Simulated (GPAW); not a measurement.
Runs of GPAW 26.7.0 on FeSi2 (Linzhiite). Symmetry: P4/mmm, No. 123, tetragonal system. Conventional cell: a = 2.684 Å, b = 2.684 Å, c = 5.128 Å, α = 90.00°, β = 90.00°, γ = 90.00°. Fe (site symmetry 4/mmm) has 8 Si at 2.35 Å and 4 Fe at 2.68 Å as nearest neighbours. Si (site symmetry 4mm) is surrounded by 4 Fe at 2.35 Å and 5 Si at 2.36 to 2.68 Å. 

```tsv
task	level	potentials or basis	cell	k mesh	cutoff (eV)	maxiter	optimizer	fmax	max steps	convergence	gap on the mesh (eV)	pressure (GPa)	moment (μB)	V0 of scaled cells (Å³/atom)	relaxed volume (Å³/atom)	B0 (GPa)	largest force (eV/Å)
equation of state	LDA	the program's PAW data sets (release 1.2.1) made for this functional, pw	as given	8 × 8 × 4	600	150	-	-	-	-	-	-	-	(a)	-	215	-
relaxation of cell and atoms	PBEsol+D3(BJ)+ATM	PAW data sets generated in the run's folder for this functional, pw	relaxed	7 × 7 × 4	600	150	BFGS	0.02 eV/Å	60	density=1e-05 forces=0.0001	none	0.0	0.11	-	12.08	-	-
single point	r2SCAN	GPAW PAW data sets (gpaw-data 1.2.1), pw	as given	8 × 8 × 4	500	120	-	-	-	default	none	(b)	0.14	-	-	-	0.35
relaxation of cell and atoms	PBEsol	PAW data sets generated in the run's folder for this functional, pw	relaxed	7 × 7 × 4	600	150	BFGS	0.02 eV/Å	60	density=1e-05 forces=0.0001	none	0.1	0.13	-	12.34	-	-
equation of state	PBEsol	PAW data sets generated in the run's folder for this functional, pw	as given	10 × 10 × 5	600	150	-	-	-	-	-	-	-	12.36	-	203	-
relaxation of cell and atoms	PBEsol+D4	PAW data sets generated in the run's folder for this functional, pw	relaxed	7 × 7 × 4	600	150	BFGS	0.02 eV/Å	60	density=1e-05 forces=0.0001	none	0.0	0.12	-	(c)	-	-
relaxation of cell and atoms	PBEsol+D3	PAW data sets generated in the run's folder for this functional, pw	relaxed	7 × 7 × 4	600	150	BFGS	0.02 eV/Å	60	density=1e-05 forces=0.0001	none	0.0	0.11	-	12.11	-	-
relaxation of cell and atoms	PBEsol+D3(BJ)	PAW data sets generated in the run's folder for this functional, pw	relaxed	7 × 7 × 4	600	150	BFGS	0.02 eV/Å	60	density=1e-05 forces=0.0001	none	0.0	0.11	-	12.03	-	-
band structure	rSCAN	GPAW PAW data sets (gpaw-data 1.2.1), pw	as given	7 × 7 × 4	600	150	-	-	-	-	-	0.9	0.20	-	-	-	0.33
```

Alike in all rows: spin collinear, ferromagnetic start; smearing fermi-dirac 0.05 eV.

**Question.** Estimate the missing entries.

**Answer.** (a) 12.04; (b) 1.1; (c) 12.15.

Caveats: each step starts from the last one's moments, so a moment once lost doesn't come back (some runs); the real-space grid changes only in steps as the cell moves (some runs); pairwise dispersion overbinds metals, which lowers pressure and volume (some runs); the cell was scaled at fixed shape and fractional positions, which overstates the stiffness of a crystal with free parameters, most of all of layers and chains (some runs); the PAW data sets were made with another functional, which shifts forces and pressure a little (some runs); the cutoff is short for stress and forces, so pressures can be off by a GPa or more (some runs); the moment fell far below its start of 4 μB, so a state of higher moment may lie lower in energy (some runs).

A k mesh can miss the band edges.

A gap of «none» marks a metal or a gap under the smearing width.

Not every run made on this cell is shown here.

Time and hardware: 9 timed runs behind this (inputs of 3 atoms) took 91 s to 8.5 min of wall time each (median 2.3 min), on one thread of Arm Neoverse V1 or Arm Neoverse V2. For example: r2SCAN single point, 91 s; PBEsol cell relaxation, 2.1 min; PBEsol+D3(BJ) cell relaxation, 2.3 min; PBEsol+D4 cell relaxation, 2.6 min; LDA equation of state, 4.8 min; PBEsol equation of state, 8.5 min. Each time covers all that its run computed. The hosts were shared with other jobs, which can slow a run.
